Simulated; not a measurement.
¹⁸¹Ta nuclear quadrupole resonance in Ta5N6

Cell: a computed structure from the Materials Project (it need not be an observed phase).

```cif
data_structure
_symmetry_space_group_name_H-M 'P 1'
_symmetry_Int_Tables_number 1
_cell_length_a 5.1913
_cell_length_b 5.1913
_cell_length_c 10.4379
_cell_angle_alpha 90.000
_cell_angle_beta 90.000
_cell_angle_gamma 120.000
_cell_volume 243.61
loop_
_atom_site_label
_atom_site_type_symbol
_atom_site_fract_x
_atom_site_fract_y
_atom_site_fract_z
_atom_site_occupancy
Ta1 Ta 0.67620 0.00000 0.75000 1
Ta2 Ta 0.67620 0.67620 0.25000 1
Ta3 Ta 0.00000 0.32380 0.25000 1
Ta4 Ta 0.00000 0.67620 0.75000 1
Ta5 Ta 0.32380 0.32380 0.75000 1
Ta6 Ta 0.32380 0.00000 0.25000 1
Ta7 Ta 0.33333 0.66667 0.50000 1
Ta8 Ta 0.66667 0.33333 0.00000 1
Ta9 Ta 0.66667 0.33333 0.50000 1
Ta10 Ta 0.33333 0.66667 0.00000 1
N11 N 0.34130 0.34130 0.37860 1
N12 N 0.65870 0.00000 0.37860 1
N13 N 0.00000 0.65870 0.37860 1
N14 N 0.00000 0.34130 0.87860 1
N15 N 0.65870 0.00000 0.12140 1
N16 N 0.65870 0.65870 0.87860 1
N17 N 0.34130 0.00000 0.87860 1
N18 N 0.65870 0.65870 0.62140 1
N19 N 0.00000 0.34130 0.62140 1
N20 N 0.00000 0.65870 0.12140 1
N21 N 0.34130 0.00000 0.62140 1
N22 N 0.34130 0.34130 0.12140 1
```

Atoms are numbered from 1 in the order listed; like atoms form one site, named after its first atom.

The numbers come from a DFT calculation (PBE, plane waves and PAW (field gradients read without the response of the frozen cores, which leaves them typically 4 to 6 % off), scalar-relativistic, 420 eV cutoff, Γ-centred 7×7×4 k-points, Fermi–Dirac smearing 0.05 eV).

¹⁸¹Ta: I = 7/2, Q = 3170 mb (year-2017 value). Static lattice, zero field.

Sites with a gradient: Ta1 (atoms 1, 2, 3, 4, 5, 6; 6 N at 2.19–2.20 Å); Ta7 (atoms 7, 8, 9, 10; 6 N at 2.13 Å).

(1) The simulated spectrum has lines at 10.8, 21.6, 32.3, 54.6, 108.7, 163.2 MHz. Sort them into the sets that belong together, and say which site each set most likely comes from.

Answers

(1) For I = 7/2 and η = 0 the lines are |C_Q|/14 times 1, 2 and 3; η shifts the lowest up most. Ta1: 54.6, 108.7, 163.2 MHz (|C_Q| = 762 MHz, η = 0.03). Ta7: 10.8, 21.6, 32.3 MHz (|C_Q| = 151 MHz, η = 0.00).

The sites follow from the calculation. An axis of threefold or higher order runs through Ta7, so V_zz lies along it and η is zero.

The run finds no gap above 0.1 eV (a metal, or nearly one), so the gradients can move by 10 % or more with the k-mesh. Without spin–orbit coupling the gradients at and beside Ta can be off by some per cent, at some sites by more.

Run time: the run behind this (22 atoms in its input) needed 28 s (wall time) on one thread of AMD EPYC 9R14 (Zen 4), with a peak memory of 0.83 GiB. Command: `dft run input.yaml --threads 1 --pin off --max-ram 3072MiB --backend cpu --events-out ev --progress --plain --runs-dir out`. The host was shared, and the program was a development build.
